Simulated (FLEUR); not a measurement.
Ti2O:

```
CELL_PARAMETERS angstrom
2.91940 0.00000 0.00000
-1.45970 2.52827 0.00000
0.00000 0.00000 4.71300
ATOMIC_POSITIONS crystal
Ti 0.33333 0.66667 0.72126
Ti 0.66667 0.33333 0.27874
O 0.00000 0.00000 0.00000
```

| Item | Value |
| --- | --- |
| Program | FLEUR MaX-R8.1 (later development tree) |
| Task | single point |
| Functional | PBEsol |
| Potentials or basis | all-electron |
| Basis | FLAPW |
| Kmax | 4.76 1/bohr |
| k mesh | 10 × 10 × 6 |
| Occupations | fermi-dirac, width 0.05 eV |
| Spin | no spin polarisation |
| Gmax | 14.7 1/bohr |
| Muffin-tin radii | Ti 2.06, O 1.57 bohr |
| lmax | Ti 8, O 8 |
| lnonsphr | Ti 8, O 8 |
| Local orbitals a species | Ti 5, O 3 |
| Max iterations | 60 |
| Mixing factor | 0.05 |
| Mixer | Anderson |
| Mixer history | 15 |

On this cell: largest force 1.336 eV/Å; band gap on the k mesh none (metal or under the smearing width).

The same run follows on a disturbed copy (atoms moved at random, drawn with an rms of 0.05 Å):

```xyz
3
Lattice="2.9194 0.0000 0.0000 -1.4597 2.5283 0.0000 0.0000 0.0000 4.7130" Properties=species:S:1:pos:R:3 pbc="T T T"
Ti    0.0328    1.6730    3.4365
Ti    1.4610    0.8678    1.3371
O     0.0205    0.0285    0.0058
```

**Question.** What does the disturbed cell give?

**Answer.** The energy (extrapolated to zero smearing) moves by -2.6 meV/atom; largest force 1.341 eV/Å; band gap on the k mesh none (metal or under the smearing width).

Forces on the atoms (eV/Å):
```
Ti  -0.074  0.202  1.017
Ti   0.103 -0.003 -1.337
O   -0.029 -0.199  0.321
```

Caveats: semilocal functionals often make such compounds metallic where correlation or magnetic order opens a gap, which also shifts bond lengths; forces of over 1 eV/Å show positions far from the minimum, so gaps and moduli don't describe the material at rest (some runs).

Timing: of two timed runs behind this (PBEsol single point; inputs of 3 atoms), the shorter took 2.8 min of wall time and the longer 37 min, on one thread of Arm Neoverse V2. Launch command: `inpgen -f crystal.txt -profile fastHighL; fleur_MPI`. The hosts were shared with other jobs, which can slow a run.
